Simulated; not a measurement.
## ¹⁷O NMR of the central transition in RbTlP2H4O8

Cell: a computed structure from the Materials Project (it need not be an observed phase).

```
Rb Tl H P O
1.0
     6.56867    0.00000    0.00000
     0.00000    4.60681    0.00000
    -0.46037    0.00000   14.49583
Rb Tl H P O
2 2 8 4 16
Direct
  0.73868 0.00967 0.12179
  0.26132 0.50967 0.87821
  0.26161 0.99718 0.38316
  0.73839 0.49718 0.61684
  0.75780 0.98470 0.43135
  0.24220 0.48470 0.56865
  0.24213 0.01303 0.07035
  0.75787 0.51303 0.92965
  0.00323 0.50035 0.24869
  0.99677 0.00035 0.75131
  0.49720 0.49829 0.24915
  0.50280 0.99829 0.75085
  0.75809 0.52243 0.37189
  0.24191 0.02243 0.62811
  0.24205 0.47691 0.12849
  0.75795 0.97691 0.87151
  0.60528 0.65559 0.29948
  0.39472 0.15559 0.70052
  0.39810 0.34541 0.20004
  0.60190 0.84541 0.79996
  0.95192 0.40805 0.32490
  0.04808 0.90805 0.67510
  0.04705 0.58673 0.17611
  0.95295 0.08673 0.82389
  0.82667 0.78070 0.43922
  0.17333 0.28070 0.56078
  0.17374 0.21845 0.06228
  0.82627 0.71845 0.93772
  0.66599 0.28088 0.43034
  0.33401 0.78088 0.56966
  0.33132 0.72163 0.07121
  0.66868 0.22163 0.92879
```

Sites (sets of like atoms) are named by element and the number of their first atom in this list.

Method: Kohn–Sham DFT, PBE, plane waves and PAW, scalar-relativistic, 420 eV cutoff, Γ-centred 4×5×2 k-points, Fermi–Dirac smearing 0.02 eV.

¹⁷O has I = 5/2 and Q = -25.58 mb (Pyykkö 2018); at 21.1 T its Larmor frequency is ν₀ = 121.8 MHz. Only the quadrupole interaction is simulated: positions count from each site's isotropic chemical shift, and J coupling is left out, as are shift anisotropy and dipolar coupling, which fast spinning averages.

Q: Give C_Q, η, the quadrupolar product P_Q = |C_Q|(1 + η²/3)^½, the second-order isotropic shift and the breadth of the pattern (fast magic-angle spinning) for each O site.

A: 

```tsv
site	first shell	C_Q (MHz)	η	P_Q (MHz)	δ_QIS (ppm)	breadth (kHz)
O17	1 H at 1.24 Å, 1 P at 1.56 Å, angle 121°; also 1 Tl at 3.04 Å, 1 Rb at 3.20 Å	-5.80	0.43	5.98	-14.5	4.09
O19	1 H at 1.18 Å, 1 P at 1.56 Å, angle 121°; also 1 Rb at 2.97 Å, 1 Tl at 3.25 Å	-6.01	0.48	6.24	-15.7	4.45
O21	1 H at 1.24 Å, 1 P at 1.56 Å, angle 122°; also 1 Tl at 2.89 Å	-5.84	0.42	6.01	-14.6	4.13
O23	1 H at 1.17 Å, 1 P at 1.56 Å, angle 121°; also 1 Rb at 2.90 Å	-6.15	0.48	6.38	-16.4	4.65
O25	1 H at 1.05 Å, 1 P at 1.60 Å, angle 119°; also 2 Tl at 2.96–3.16 Å	-6.95	0.62	7.39	-22.1	6.21
O27	1 H at 1.05 Å, 1 P at 1.59 Å, angle 120°; also 2 Rb at 3.06–3.16 Å	-7.05	0.63	7.50	-22.8	6.41
O29	1 P at 1.53 Å; also 1 H at 1.49 Å, 2 Tl at 2.91–3.02 Å	-5.23	0.05	5.23	-11.1	2.93
O31	1 P at 1.53 Å; also 1 H at 1.46 Å, 2 Rb at 2.99–3.06 Å	-5.41	0.17	5.43	-11.9	3.26
```

δ_QIS = −(ν_Q²/30ν₀²)[I(I+1) − 3/4](1 + η²/3) × 10⁶ ppm with ν_Q = 3|C_Q|/[2I(2I−1)]; it falls as 1/B₀² in ppm, and the breadth as 1/B₀ in kHz.

At O25 and O27 V_zz runs parallel to the line that joins its two neighbours (within 5°) in each case. At O29 and O31 V_zz points along its bond to P (within 7°) in each case. At O21 V_zz points along the longer of its two bonds, to P (within 12°).

Run time: a run of the calculation behind this (32 atoms in its input) took 66 s (wall time) on one thread of Intel Xeon 6975P-C (Granite Rapids), with a peak memory of 1.1 GiB. Launch command: `dft run input.yaml --threads 1 --pin off --max-ram 2560MiB --backend cpu --events-out ev --progress --plain --runs-dir out`. The host was shared with other jobs. The program was a development build.
